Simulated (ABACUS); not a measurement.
The system is GdB2.

```
CELL_PARAMETERS angstrom
3.30203 0.00000 0.00000
-1.65102 2.85964 0.00000
0.00000 0.00000 3.94602
ATOMIC_POSITIONS crystal
Gd 0.00000 0.00000 0.00000
B 0.33333 0.66667 0.50000
B 0.66667 0.33333 0.50000
```

The cell comes from a database or a generator and needn't be the stable form of this composition.

```yaml
Program: ABACUS 3.10.1
Task: single point
Functional: PBE
Potentials_or_basis: PseudoDojo NC SR 0.4.1 PBE standard, lanthanides 3+ (f in core)
Cutoff: 1034 eV
Density_cutoff: 4136 eV
Basis: plane waves
k_mesh: 9 × 9 × 7
Occupations: fermi-dirac, width 0.05 eV
Spin: collinear spin, ferromagnetic start
Starting_moments: "[1.0, 1.0, 1.0] μB"
```

On this cell: largest force under 0.003 eV/Å; net moment 0.00 μB per cell; band gap on the k mesh none (metal or under the smearing width).

The same run follows on a disturbed copy (atoms moved at random, drawn with an rms of 0.05 Å):

```
CELL_PARAMETERS angstrom
3.30203 0.00000 0.00000
-1.65102 2.85964 0.00000
0.00000 0.00000 3.94602
ATOMIC_POSITIONS crystal
Gd 0.98968 0.98011 0.99605
B 0.32425 0.67807 0.50294
B 0.67580 0.33569 0.50236
```

Task: What changes?

Result: The energy (extrapolated to zero smearing) moves by +15.0 meV/atom; largest force 0.675 eV/Å; net moment 0.00 μB per cell; band gap on the k mesh none (metal or under the smearing width).

Forces in eV/Å, atoms in the order of the input:
```
Gd  -0.095  0.552  0.204
B    0.527 -0.406 -0.119
B   -0.432 -0.146 -0.086
```

Caveats: all typed moments are zero, and the program then starts from 1 μB on every atom; there are fewer bands than atomic start orbitals, so a level may be missed at k points of high symmetry; spin-orbit coupling is left out, which moves the levels of the heavy elements; the 4f electrons are frozen in the core as for a trivalent ion, so they carry no moment and show no levels.

Cost: of two timed runs behind this (PBE single point; inputs of 3 atoms), the shorter took 21 s of wall time and the longer 92 s, on 4 MPI ranks of AMD EPYC 7R43 (Zen 3). Launch command: `OMP_NUM_THREADS=1 mpirun -np 4 abacus > log`. The hosts were shared, so the times are rough.
